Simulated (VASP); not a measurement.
# MoSe2 in VASP: notebook

One slab, MoSe2, is run at these levels: PBEsol; tasks: density of states, electric field gradients.

Everything below comes from runs of VASP 6.6.1. Logs are shortened: lines on timing, memory, paths and dates and some standing lists are left out, and cuts for length are marked.

## 1. Starting point

The cell holds a slab with vacuum, 6 atoms: a = 3.321 Å, b = 3.321 Å, c = 22.894 Å, α = 90.00°, β = 90.00°, γ = 120.00°.

## 2. Density of states, PBEsol

POSCAR reads:

```
MoSe2
1.0
    3.3210629485      0.0000000000      0.0000000000
   -1.6605314743      2.8761248810      0.0000000000
    0.0000000000      0.0000000000     22.8938069200
Mo Se
2 4
Direct
    0.3333333333      0.6666666667      0.8519634500
    0.6666666667      0.3333333333      0.1480365500
    0.6666666667      0.3333333333      0.7797620600
    0.3333333333      0.6666666667      0.0757608300
    0.6666666667      0.3333333333      0.9242391700
    0.3333333333      0.6666666667      0.2202379400
```

INCAR.step1 reads:

```
SYSTEM = MoSe2
PREC = Accurate
ENCUT = 520
EDIFF = 1E-7
ISMEAR = 0
SIGMA = 0.02
LREAL = .False.
LASPH = .True.
NELM = 60
ALGO = Fast
ISIF = 2
LWAVE = .False.
LCHARG = .True.
LMAXMIX = 4
GGA = PS
NBANDS = 35
```

KPOINTS.step1 reads:

```
regular mesh
0
Gamma
  9 9 2
  0 0 0
```

INCAR.step2 reads:

```
SYSTEM = MoSe2
PREC = Accurate
ENCUT = 520
EDIFF = 1E-7
ISMEAR = -5
SIGMA = 0.02
LREAL = .False.
LASPH = .True.
NELM = 60
ALGO = Fast
ISIF = 2
LWAVE = .False.
LCHARG = .False.
LMAXMIX = 4
GGA = PS
LORBIT = 10
NBANDS = 35
NEDOS = 2001
ICHARG = 11
```

KPOINTS.step2 reads:

```
regular mesh
0
Gamma
  14 14 3
  0 0 0
```

Potentials or basis: VASP PAW PBE potentials, release 64 (Mo_sv, Se).

The run is started by

```
$ cat potpaw_PBE.64/Mo_sv/POTCAR potpaw_PBE.64/Se/POTCAR > POTCAR
$ cp INCAR.step1 INCAR
$ cp KPOINTS.step1 KPOINTS
$ mpirun -np 1 vasp_std > vasp.out
$ cp INCAR.step2 INCAR
$ cp KPOINTS.step2 KPOINTS
$ mpirun -np 1 vasp_std > vasp.out
```

OUTCAR:

```text
SYSTEM = MoSe2
   PREC = Accurate
   ENCUT = 520
   EDIFF = 1E-7
   ISMEAR = -5
   LREAL = .False.
   LASPH = .True.
   NELM = 60
   ISIF = 2
   GGA = PS
   LORBIT = 10
   ICHARG = 11

 ion  position               nearest neighbor table
   1  0.333  0.667  0.852-   3 2.53   3 2.53   3 2.53   5 2.53   5 2.53   5 2.53
   2  0.667  0.333  0.148-   6 2.53   6 2.53   6 2.53   4 2.53   4 2.53   4 2.53
   3  0.667  0.333  0.780-   1 2.53   1 2.53   1 2.53
   4  0.333  0.667  0.076-   2 2.53   2 2.53   2 2.53
   5  0.667  0.333  0.924-   1 2.53   1 2.53   1 2.53
   6  0.333  0.667  0.220-   2 2.53   2 2.53   2 2.53

  LATTYP: Found a hexagonal cell.
 ALAT       =     3.3210629485
 C/A-ratio  =     6.8935179113

  Lattice vectors:

 A1 = (   3.3210629485,   0.0000000000,   0.0000000000)
 A2 = (  -1.6605314743,   2.8761248810,   0.0000000000)
 A3 = (   0.0000000000,   0.0000000000,  22.8938069200)

Analysis of symmetry for initial positions (statically):
=====================================================================
 Subroutine PRICEL returns:
 Original cell was already a primitive cell.

 Routine SETGRP: Setting up the symmetry group for a
 hexagonal supercell.

 Subroutine GETGRP returns: Found 12 space group operations
 (whereof 12 operations were pure point group operations)
 out of a pool of 24 trial point group operations.

The static configuration has the point symmetry D_3d.

Analysis of symmetry for dynamics (positions and initial velocities):
=====================================================================
 Subroutine PRICEL returns:
 Original cell was already a primitive cell.

 Routine SETGRP: Setting up the symmetry group for a
 hexagonal supercell.

 Subroutine GETGRP returns: Found 12 space group operations
 (whereof 12 operations were pure point group operations)
 out of a pool of 24 trial point group operations.

The dynamic configuration has the point symmetry D_3d.

 Subroutine INISYM returns: Found 12 space group operations
 (whereof 12 operations are pure point group operations),
 and found     1 'primitive' translations

----------------------------------------------------------------------------------------

                                     Primitive cell

  volume of cell :     218.6769

  direct lattice vectors                    reciprocal lattice vectors
     3.321062948  0.000000000  0.000000000     0.301108415  0.173845024  0.000000000
    -1.660531474  2.876124881  0.000000000     0.000000000  0.347690049  0.000000000
     0.000000000  0.000000000 22.893806920     0.000000000  0.000000000  0.043679935

  length of vectors
     3.321062948  3.321062949 22.893806920     0.347690049  0.347690049  0.043679935

  position of ions in fractional coordinates (direct lattice)
     0.333333333  0.666666667  0.851963450
     0.666666667  0.333333333  0.148036550
     0.666666667  0.333333333  0.779762060
     0.333333333  0.666666667  0.075760830
     0.666666667  0.333333333  0.924239170
     0.333333333  0.666666667  0.220237940

  ion indices of the primitive-cell ions
   primitive index   ion index
                 1           1
                 2           2
                 3           3
                 4           4
                 5           5
                 6           6

----------------------------------------------------------------------------------------

 KPOINTS: regular mesh

Automatic generation of k-mesh.
 Grid dimensions read from file:
 generate k-points for:   14   14    3

 Generating k-lattice:

  Cartesian coordinates                     Fractional coordinates (reciprocal lattice)
     0.021507744  0.012417502  0.000000000     0.071428571  0.000000000  0.000000000
     0.000000000  0.024835003  0.000000000     0.000000000  0.071428571  0.000000000
     0.000000000  0.000000000  0.014559978     0.000000000  0.000000000  0.333333333

  Length of vectors
     0.024835003  0.024835003  0.014559978

  Shift w.r.t. Gamma in fractional coordinates (k-lattice)
     0.000000000  0.000000000  0.000000000

 TETIRR: Found    823 inequivalent tetrahedra from     3528

 Subroutine IBZKPT returns following result:
 ===========================================

 Found     64 irreducible k-points:

 Following reciprocal coordinates:
            Coordinates               Weight
  0.000000  0.000000  0.000000      1.000000
  0.071429 -0.000000  0.000000      6.000000
  0.142857 -0.000000  0.000000      6.000000
  0.214286  0.000000  0.000000      6.000000
  0.285714 -0.000000  0.000000      6.000000
  0.357143  0.000000  0.000000      6.000000
[... 16 lines left out ...]
  0.285714  0.285714  0.000000      6.000000
  0.357143  0.285714  0.000000      6.000000
 [... further k-points ...]
   k-points           NKPTS =     64   k-points in BZ     NKDIM =     64   number of bands    NBANDS=     35
   number of dos      NEDOS =   2001   number of ions     NIONS =      6
   total plane-waves  NPLWV = 141120
   dimension x,y,z NGX =    28 NGY =   28 NGZ =  180
   dimension x,y,z NGXF=    56 NGYF=   56 NGZF=  360
   ions per type =               2   4
   NGX,Y,Z   is equivalent  to a cutoff of  14.02, 14.02, 13.07 a.u.
   NGXF,Y,Z  is equivalent  to a cutoff of  28.03, 28.03, 26.14 a.u.
 SYSTEM =  MoSe2
   PREC   = accura    normal or accurate (medium, high low for compatibility)
   ISTART =      0    job   : 0-new  1-cont  2-samecut
   ICHARG =     11    charge: 1-file 2-atom 10-const
   ISPIN  =      1    spin polarized calculation?
   LNONCOLLINEAR =      F non collinear calculations
   LSORBIT =      F    spin-orbit coupling
   LASPH  =      T    aspherical Exc in radial PAW
   ENCUT  =  520.0 eV  38.22 Ry    6.18 a.u.   6.17  6.17 42.57*2*pi/ulx,y,z
   NELM   =     60;   NELMIN=  2; NELMDL=  0     # of ELM steps
   EDIFF  = 0.1E-06   stopping-criterion for ELM
   LREAL  =      F    real-space projection
   EDIFFG = 0.1E-05   stopping-criterion for IOM
   NSW    =      0    number of steps for IOM
   IBRION =     -1    ionic relax: 0-MD 1-quasi-New 2-CG
   NFREE  =      0    steps in history (QN), initial steepest desc. (CG)
   ISIF   =      2    stress and relaxation
   ISYM   =      2    0-nonsym 1-usesym 2-fastsym
   POTIM  = 0.5000    time-step for ionic-motion
   TEBEG  =    0.0;   TEEND  =   0.0 temperature during run
   PSTRESS=    0.0 pullay stress
   NELECT =      52.0000    total number of electrons
   NUPDOWN=      -1.0000    fix difference up-down
   EMIN   =  10.00;   EMAX   =-10.00  energy-range for DOS
   EFERMI =   0.00;   METHOD = LEGACY
   ISMEAR =    -5;   SIGMA  =   0.02  broadening in eV -4-tet -1-fermi 0-gaus
   EFERMI_NEDOS =   21; number of points for ismear=-14 and -15
   IALGO  =     68    algorithm
   IMIX   =      4    mixing-type and parameters
     AMIX     =   0.40;   BMIX     =  1.00
     AMIX_MAG =   1.60;   BMIX_MAG =  1.00
  volume/ion in A,a.u.               =      36.45       245.95
  Fermi-wavevector in a.u.,A,eV,Ry     =   1.014242  1.916640 13.996138  1.028687
  Thomas-Fermi vector in A             =   2.147458
   LORBIT       =     10    0 simple, 1 ext, 2 COOP (PROOUT), +10 PAW based schemes
   GGA     = PS    functional components
   LHFCALC =     F    Hartree Fock is set to
   AEXX    =    0.0000 exact exchange contribution
   IVDW    =     0    specifies the selected vdW correction
   LEPSILON=     F    determine dielectric tensor
   LRPA    =     F    only Hartree local field effects (RPA)
 non-spin polarized calculation
 RMM-DIIS sequential band-by-band and
 Fermi weights with tetrahedron method with Bloechl corrections
  energy-cutoff  :      520.00
  volume of cell :      218.68
 maximum number of plane-waves:      5928
 NGX is ok and might be reduce to    28

 number of electron      51.9999999 magnetization

 Free energy of the ion-electron system (eV)
  ---------------------------------------------------
  ext. energy  EPLUGINS =         0.00000000
  ---------------------------------------------------
  free energy    TOTEN  =       -43.17895130 eV

  energy without entropy =      -43.17895130  energy(sigma->0) =      -43.17895130

 E-fermi :   1.0337     XC(G=0):  -6.5240

 val. band max:        1.0146399523   @ k =   0.0000   0.0000   0.0000
 cond. band min:       2.3378523477   @ k =   0.3571   0.2857   0.0000
 fundamental gap:      1.3232123954
 Fermi energy:         1.0336933633

 k-point     1 :       0.0000    0.0000    0.0000
  band No.  band energies     occupation
      1     -59.8609      2.00000
      2     -59.8609      2.00000
      3     -34.0391      2.00000
      4     -34.0390      2.00000
      5     -33.8762      2.00000
      6     -33.8762      2.00000
[... 27 lines left out ...]
     34       4.0173      0.00000
     35       5.7087      0.00000

 k-point     2 :       0.0714   -0.0000    0.0000
  band No.  band energies     occupation
      1     -59.8599      2.00000
      2     -59.8599      2.00000
      3     -34.0365      2.00000
      4     -34.0365      2.00000
      5     -33.8885      2.00000
      6     -33.8885      2.00000
[... 27 lines left out ...]
     34       3.9151      0.00000
     35       5.8493      0.00000

 k-point     3 :       0.1429   -0.0000    0.0000
  band No.  band energies     occupation
      1     -59.8569      2.00000
      2     -59.8569      2.00000
      3     -34.0293      2.00000
      4     -34.0293      2.00000
      5     -33.9228      2.00000
      6     -33.9228      2.00000
[... 27 lines left out ...]
     34       4.1215      0.00000
     35       6.1689      0.00000
[... 723 lines left out ...]
 k-point    23 :       0.2857    0.2857    0.0000
  band No.  band energies     occupation
      1     -59.8374      2.00000
      2     -59.8374      2.00000
      3     -34.0744      2.00000
      4     -34.0744      2.00000
      5     -34.0050      2.00000
      6     -34.0050      2.00000
[... 27 lines left out ...]
     34       5.2464      0.00000
     35       7.3604      0.00000

 k-point    24 :       0.3571    0.2857    0.0000
  band No.  band energies     occupation
      1     -59.8367      2.00000
      2     -59.8367      2.00000
      3     -34.0683      2.00000
      4     -34.0683      2.00000
      5     -34.0203      2.00000
      6     -34.0203      2.00000
[... 27 lines left out ...]
     34       5.2451      0.00000
     35       7.0236      0.00000

 [... further k-points ...]
[... 5 lines left out ...]
  --------------------------------------------------------------------------------------
  -------------------------------------------------------------------------------------
  Total       -2.7670630     -2.7670630     -0.8757433      0.0000000      0.0000000      0.0000000
  in kB      -20.2734086    -20.2734086     -6.4162983      0.0000000      0.0000000      0.0000000
  external PRESSURE =     -15.6543719 kB  Pullay stress =       0.0000000 kB

 VOLUME and BASIS-vectors are now :
 -----------------------------------------------------------------------------
  energy-cutoff  :      520.00
  volume of cell :      218.68
      direct lattice vectors                 reciprocal lattice vectors
     3.321062948  0.000000000  0.000000000     0.301108415  0.173845024  0.000000000
    -1.660531474  2.876124881  0.000000000     0.000000000  0.347690049  0.000000000
     0.000000000  0.000000000 22.893806920     0.000000000  0.000000000  0.043679935

 POSITION                                       TOTAL-FORCE (eV/Angst)
 -----------------------------------------------------------------------------------
     -0.00000      1.91742     19.50469        -0.000000      0.000000      0.004099
      1.66053      0.95871      3.38912         0.000000      0.000000     -0.004099
      1.66053      0.95871     17.85172         0.000000     -0.000000      0.108235
     -0.00000      1.91742      1.73445         0.000000      0.000000      0.074339
      1.66053      0.95871     21.15935         0.000000     -0.000000     -0.074339
     -0.00000      1.91742      5.04208         0.000000      0.000000     -0.108235
 -----------------------------------------------------------------------------------
    total drift:                                0.000000     -0.000000     -0.000000

  FREE ENERGIE OF THE ION-ELECTRON SYSTEM (eV)
  ---------------------------------------------------
  free  energy   TOTEN  =       -43.1789512992 eV

  energy  without entropy=      -43.1789512992  energy(sigma->0) =      -43.17895130

 total charge

# of ion       s       p       d       tot
------------------------------------------
    1        2.275   6.182   3.942  12.398
    2        2.275   6.182   3.942  12.398
    3        1.478   2.320   0.062   3.860
    4        1.478   2.315   0.062   3.856
    5        1.478   2.315   0.062   3.856
    6        1.478   2.320   0.062   3.860
--------------------------------------------------
tot         10.461  21.634   8.132  40.227
```

It took 11 min on 1 thread of Intel Xeon Platinum 8488C (Sapphire Rapids), shared host; peak memory 0.61 GiB.

Results:

- Valence electrons inside the program's atomic spheres: Mo 12.40; Se 3.86

States per cell in windows of 0.5 eV (zero at the valence-band top; states under -8 eV left out):
```csv
from (eV),total,Mo1_d,Mo2_d,Se4_p,Se5_p,Se3_p,Se6_p
-8.0,0.00,0.00,0.00,0.00,0.00,0.00,0.00
-7.5,0.00,0.00,0.00,0.00,0.00,0.00,0.00
-7.0,0.00,0.00,0.00,0.00,0.00,0.00,0.00
-6.5,0.00,0.00,0.00,0.00,0.00,0.00,0.00
-6.0,0.68,0.04,0.04,0.06,0.06,0.05,0.05
-5.5,2.32,0.19,0.19,0.19,0.19,0.18,0.18
-5.0,2.71,0.26,0.26,0.22,0.22,0.24,0.24
-4.5,1.36,0.12,0.12,0.11,0.11,0.12,0.12
-4.0,3.29,0.31,0.31,0.27,0.27,0.27,0.27
-3.5,2.83,0.37,0.37,0.25,0.25,0.26,0.26
-3.0,2.38,0.40,0.40,0.20,0.20,0.20,0.20
-2.5,2.58,0.41,0.41,0.22,0.22,0.22,0.22
-2.0,3.51,0.46,0.46,0.34,0.34,0.34,0.34
-1.5,2.28,0.22,0.22,0.23,0.23,0.24,0.24
-1.0,3.50,0.82,0.82,0.19,0.19,0.21,0.21
-0.5,0.87,0.25,0.25,0.04,0.04,0.02,0.02
0.0,0.00,0.00,0.00,0.00,0.00,0.00,0.00
0.5,0.00,0.00,0.00,0.00,0.00,0.00,0.00
1.0,0.51,0.16,0.16,0.02,0.02,0.01,0.01
1.5,4.75,1.52,1.52,0.15,0.15,0.16,0.16
2.0,4.54,1.30,1.30,0.19,0.19,0.19,0.19
2.5,3.23,0.76,0.76,0.20,0.20,0.17,0.17
3.0,1.44,0.31,0.31,0.10,0.10,0.10,0.10
3.5,2.57,0.59,0.59,0.18,0.18,0.18,0.18
4.0,0.70,0.18,0.18,0.05,0.05,0.04,0.04
4.5,0.07,0.00,0.00,0.00,0.00,0.00,0.00
5.0,0.31,0.01,0.01,0.00,0.00,0.00,0.00
5.5,0.61,0.02,0.02,0.01,0.01,0.01,0.01
6.0,0.71,0.03,0.03,0.01,0.01,0.01,0.01
6.5,0.30,0.01,0.01,0.00,0.00,0.01,0.01
7.0,0.00,0.00,0.00,0.00,0.00,0.00,0.00
7.5,0.00,0.00,0.00,0.00,0.00,0.00,0.00
```

Caveat: the PAW data sets were made with another functional, which shifts forces and pressure a little.

[end of part 1 of 2]
